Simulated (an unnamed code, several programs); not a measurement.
MgSiP2 (started from an entry of an open crystallographic database), relaxed with PBE in the unnamed code (plane waves, PAW): space group I-42d (No. 122), tetragonal; a = 5.750 Å, c = 10.257 Å in the conventional setting, 21.19 Å³ an atom. Mg has 4 P at 2.56 Å; Si has 4 P at 2.27 Å; P has 2 Si at 2.27 Å and 2 Mg at 2.56 Å. The cell was then scaled with its shape and fractional coordinates held, which makes it stiffer than a relaxed compression. No spin polarisation and no zero-point or thermal motion.

```tsv
V (Å³/atom)	E (meV/atom)
19.920	20.13
20.556	4.78
21.192	0.00
22.463	16.16
```

(1) Pass a cubic E = c₀ + c₁u + c₂u² + c₃u³, with u = V − 21.033 Å³, through these points.

(2) Where is the minimum, and what bulk modulus follows?

(3) Predict the energy and the pressure at the withheld volume, 21.828 Å³.

## Answers

(1) c₀ = 0.29, c₁ = -3.630, c₂ = 11.683, c₃ = -0.9663 (meV and Å³).

(2) dE/du = 0 at u = +0.158, so V₀ = 21.19 Å³. B = V₀ d²E/dV² = 21.19 × (2c₂ + 6c₃u) = 21.19 × 22.447 = 476 meV/Å³, and 1 meV/Å³ is 0.16022 GPa: 76 GPa. A third-order Birch-Murnaghan fit to all five points gives 21.19 Å³ and 75 GPa.

(3) With u = +0.795: E ≈ 4.30 meV and P = −dE/dV ≈ -2.10 GPa. The run gives 4.24 meV and, from its stress, -2.09 GPa.

Run times: 5 of the runs behind this (PBE single point; inputs of 8 atoms) took 5.6 to 6.4 s of wall time each (median 6.2 s), on 2 threads of Arm Neoverse V2. Launch command: `dft run input.yaml --threads 2 --pin off --max-ram 3686MiB --backend cpu --events-out ev --progress --plain --runs-dir out`. The hosts were shared, so the times are rough. The unnamed code was a development build.
